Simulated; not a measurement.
Method: DFT PBE+D3(BJ), scalar-relativistic, plane waves, PAW. All cells share a 420 eV cutoff and Γ-centred k meshes spaced at most about 0.3 Å⁻¹ (2π included). No spin polarisation.

All energies are static (0 K, no zero-point motion).

Two relaxed structures of AlP:

A.

```cif
data_structure
_symmetry_space_group_name_H-M 'R-3m:H'
_symmetry_Int_Tables_number 166
_cell_length_a 3.8905
_cell_length_b 3.8905
_cell_length_c 20.1109
_cell_angle_alpha 90.000
_cell_angle_beta 90.000
_cell_angle_gamma 120.000
_cell_volume 263.62
loop_
_atom_site_label
_atom_site_type_symbol
_atom_site_symmetry_multiplicity
_atom_site_Wyckoff_symbol
_atom_site_fract_x
_atom_site_fract_y
_atom_site_fract_z
_atom_site_occupancy
Al1 Al 6 c 0.00000 0.00000 0.71255 1
P1 P 6 c 0.66667 0.33333 0.74648 1
```

B.

```cif
data_structure
_symmetry_space_group_name_H-M 'P6_3mc'
_symmetry_Int_Tables_number 186
_cell_length_a 3.8479
_cell_length_b 3.8479
_cell_length_c 6.3210
_cell_angle_alpha 90.000
_cell_angle_beta 90.000
_cell_angle_gamma 120.000
_cell_volume 81.05
loop_
_atom_site_label
_atom_site_type_symbol
_atom_site_symmetry_multiplicity
_atom_site_Wyckoff_symbol
_atom_site_fract_x
_atom_site_fract_y
_atom_site_fract_z
_atom_site_occupancy
Al1 Al 2 b 0.33333 0.66667 0.00019 1
P1 P 2 b 0.33333 0.66667 0.37481 1
```

Question: Which form is favoured at zero pressure, and by what margin per atom?

Answer: B is lower, by 234 meV/atom. A has space group R-3m (No. 166), 22.0 Å³/atom and a gap of 0.90 eV on its mesh; B has the wurtzite type, space group P6_3mc (No. 186), 20.3 Å³/atom and a gap of 1.94 eV. In A, Al has 3 P at 2.35 Å, 1 P at 2.53 Å and 3 Al at 2.91 Å; P is surrounded by 3 Al at 2.35 Å and 1 Al at 2.53 Å. In B, Al has 4 P at 2.36–2.37 Å; P is surrounded by 4 Al at 2.36–2.37 Å. Origin: A, invented; B, reached from a Materials Project cell. The lowest form computed isn't among them: it has the zinc blende type, space group F-43m (No. 216), 20.3 Å³/atom, is reached from a cell as deposited in COD and lies 4 meV/atom below the best shown.

Kohn–Sham gaps at this level usually fall short of measured ones. Cells relaxed within their symmetry can be saddle points. Some types were kept out of the candidates beforehand, so the set may lack a known form.
